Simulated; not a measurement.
Runs of the program on MnBr2. Symmetry: P-3m1, No. 164, trigonal system. Conventional cell: a = 3.820 Å, b = 3.820 Å, c = 6.190 Å, α = 90.00°, β = 90.00°, γ = 120.00°. Br (site symmetry 3m) is surrounded by 3 Mn at 2.69 Å. Around Mn (site symmetry -3m) lie 6 Br at 2.69 Å.

```tsv
task	level	potentials or basis	spin	U	k mesh	gap on the mesh (eV)	pressure (GPa)	moment (μB)	largest force (eV/Å)
density of states	PBEsol+U	all-electron LAPW, scalar-relativistic	collinear, ferromagnetic start	Mn d U = 4 eV	8 × 8 × 5	3.19	0.4	5.00	0.17
band structure	PBEsol	all-electron LAPW, scalar-relativistic	collinear, ferromagnetic start	-	6 × 6 × 4	1.35	-1.4	5.00	0.40
band structure	PBEsol	all-electron LAPW, relativistic spinors	non-collinear, ferromagnetic start, SOC	-	6 × 6 × 4	1.28	-1.4	5.00	0.40
density of states	PBEsol+U	all-electron LAPW, scalar-relativistic	collinear, ferromagnetic start	Mn d U = 8 eV	8 × 8 × 5	3.36	(b)	5.00	(a)
density of states	PBEsol+U	all-electron LAPW, scalar-relativistic	collinear, ferromagnetic start	Mn d U = 6 eV	8 × 8 × 5	3.29	1.2	5.00	0.07
```

Alike in all rows: cell as given; cutoff (eV) 216; smearing fermi-dirac 0.05 eV; basis error allowed 0.002 eV/atom.

Fill in the values left out.

(a) 0.03; (b) 1.9.

Caveats: the cell's inner coordinates are idealised or old, which leaves forces on the atoms; this functional lacks dispersion, which binds the layers, so the pressure and a relaxed spacing across them are unreliable; the magnetic state may not be the lowest (some runs); U is the effective U less J, on atomic orbitals that reach past the spheres (some runs); an odd mesh through Γ misses points on the zone boundary, where band edges often lie (some runs); the density of states is complete only up to the lowest level of the last band computed (some runs).

A k mesh can miss the band edges, and rows without SOC leave out spin-orbit coupling on Br.

Run times: 5 timed runs behind this (inputs of 3 atoms) took 13 s to 2 min of wall time each (median 15 s), on 4 threads of Arm Neoverse V1 or Arm Neoverse V2. Of these: PBEsol band structure, 13 s; PBEsol band structure with spin-orbit coupling, 2 min. Launch command: `dft run input.yaml --threads 4 --pin off --max-ram 12288MiB --backend cpu --events-out ev --progress --plain --runs-dir out`. The times give a sense of scale, and aren't a controlled comparison. The hosts were shared, and the program was a development build.
